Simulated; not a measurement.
Input and command of a calculation (plane waves; scalar-relativistic PAW potentials unless the input names others):

```yaml
crystal:
  lattice:
    - [-4.5199115168, 0.0, 0.0]
    - [-2.2599557584, -3.9143581964, 0.0]
    - [0.0, 1.0e-10, 22.7547958618]
  atoms:
    - { symbol: Zn, position: [0.6666666667, 0.6666666667, 0.5533935741] }
    - { symbol: Zn, position: [1.0, 0.0, 0.2273847041] }
    - { symbol: Zn, position: [0.3333333333, 0.3333333333, 0.8794024442] }
    - { symbol: Cd, position: [0.6666666667, 0.6666666667, 0.0626311083] }
    - { symbol: Cd, position: [1.0, 0.0, 0.7146488484] }
    - { symbol: Cd, position: [0.3333333333, 0.3333333333, 0.3886399784] }
    - { symbol: Te, position: [0.6666666667, 0.6666666667, 0.9153467199] }
    - { symbol: Te, position: [1.0, 0.0, 0.5893378499] }
    - { symbol: Te, position: [0.3333333333, 0.3333333333, 0.2633289798] }
    - { symbol: Te, position: [0.6666666667, 0.6666666667, 0.4359617249] }
    - { symbol: Te, position: [1.0, 0.0, 0.1099528548] }
    - { symbol: Te, position: [0.3333333333, 0.3333333333, 0.7619705949] }
basis:
  ecutwfc: 420
kpoints:
  mp_grid: { grid: [7, 7, 2] }
hamiltonian:
  xc: pbe
  hubbard: { sites: [{ species: Te, l: f, u_eff: 30.0 }] }
scf:
  occupations: { method: gaussian, width: 0.05 }
  max_iter: 80
output:
  forces: true
  eigenvalues: true
  stress: true
```

```bash
dft run input.yaml --threads 2 --pin off --max-ram 5120MiB --backend cpu --events-out ev --progress --plain --runs-dir out
```

Task: What is wrong with this input?

Result: The program refuses it, because of a U on a shell that isn't there (hamiltonian.hubbard: not typed → {"sites": [{"species": "Te", "l": "f", "u_eff": 30.0}]}). Without that key it is accepted.

Abridged log:
```
Error: inconsistent input (hamiltonian.hubbard.sites[].l, hamiltonian.hubbard.sites[].shell): the file of Te doesn't list 4f, and it can't be added: PBE doesn't bind the shell 4f of the free atom, whose level lies at +1.11 eV. Type an atom or ion with it (hamiltonian.pseudopotentials.projection_atoms), take another file or name another shell
```

Cost: 1 run of about 0.0052 core-minutes, on Intel Xeon (Skylake/Cascade Lake) (shared hosts).